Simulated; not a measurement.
# TiRh: how the energy converges with the cutoff

TiRh, Pm-3m, a = 3.115 Å. The structure is a Materials Project entry; whether it is the stable form wasn't checked. The program: PBE, PAW, cutoff varied, Γ-centred 14×14×14 mesh on 2 atoms, Gaussian smearing 0.10 eV; no spin polarisation. Single points at one geometry, the cutoff alone changed; ΔE is the energy at zero smearing over the run at 600 eV. The runs up to 350 eV lie under the cutoff recommended for these PAW datasets.

```
cutoff (eV)  ΔE (meV/atom)
        200        8093.78
        250        1239.31
        300         149.60
        350          11.73
        420           1.93
        500              ?
```

Q: Assume ΔE falls exponentially with the cutoff, fit y = ln ΔE against x, the cutoff in eV, to the other rows, and predict the missing value.

A: y = 8.999, 7.122, 5.008, 2.462, 0.658. Means x = 304.0, y = 4.8498; Σ(Δx)² = 29320, ΣΔxΔy = -1151; the slope is their ratio. y = 16.78 − 0.03925 x, a factor of ten per 59 eV. At 500 eV this gives ΔE = 0.06 meV/atom. The run gave 0.41, a ratio of 0.15. Between neighbouring rows the decay runs from a factor of ten per 45 eV to one per 119 eV, so one exponential is only a rough guide. The fast fall gives way to a slow tail, so a fit to low cutoffs promises convergence too early.

Time and hardware: 7 of the runs behind this (PBE single point; inputs of 2 atoms) took 1 to 2.8 s of wall time each (median 1.4 s), on 2 threads (processor not recorded). The program was a development build.
